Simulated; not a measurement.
The system is SiTe2.

```
CELL_PARAMETERS angstrom
3.80047 0.00000 0.00000
-1.90024 3.29130 0.00000
0.00000 0.00000 7.07909
ATOMIC_POSITIONS crystal
Te 0.66667 0.33333 0.22659
Te 0.33333 0.66667 0.77341
Si 0.00000 0.00000 0.00000
```

The cell comes from a database or a generator and needn't be the stable form of this composition.

```yaml
Program: an electronic-structure code
Task: relaxation of cell and atoms
Functional: PBEsol
Dispersion: D3(BJ)-ATM
Potentials_or_basis: built-in PAW
Cutoff: "420 eV (not typed: the program's choice for these potentials)"
k_mesh: 8 × 8 × 4
Occupations: fermi-dirac, width 0.05 eV
Spin: no spin polarisation
```

At the start: volume 29.52 Å³/atom.

Task: Where does the relaxation end?

Result: It ends after 7 steps and the volume is 24.85 Å³/atom (-15.8 %); space group P-3m1 (No. 164, to 0.05 Å).

The path:
```csv
step,energy change (eV),largest force (eV/Å),volume (Å³)
1,0.0000,0.0903,88.55
2,-0.0797,0.2783,78.03
3,-0.1509,0.0509,77.10
4,-0.1737,0.0609,73.85
5,-0.1748,0.0489,74.59
6,-0.1751,0.0066,74.54
7,-0.1734,0.0064,74.54
```

Final structure:
```xyz
3
Lattice="3.6950 0.0000 0.0000 -1.8475 3.2000 0.0000 0.0000 0.0000 6.3044" Properties=species:S:1:pos:R:3 pbc="T T T"
Te    1.8475    1.0667    1.6375
Te    0.0000    2.1333    4.6670
Si    0.0000    0.0000    0.0000
```

Caveat: the volume moved by over 15 %; the plane-wave basis is chosen anew once the cell has moved, so the energies of steps on either side of that aren't comparable; the PAW data sets come from PBE, with cores solved anew for the run's functional, which leaves a small shift of forces and pressure.

Time and hardware: the run behind this (3 atoms in its input) took 27 s of wall time on 2 threads of Intel Xeon at 2.5 GHz (Skylake/Cascade Lake), with a peak memory of 0.43 GiB. Launch command: `dft run input.yaml --threads 2 --pin off --max-ram 5632MiB --backend cpu --events-out ev --progress --plain --runs-dir out`. The host was shared, so the time is rough. The program was a development build.
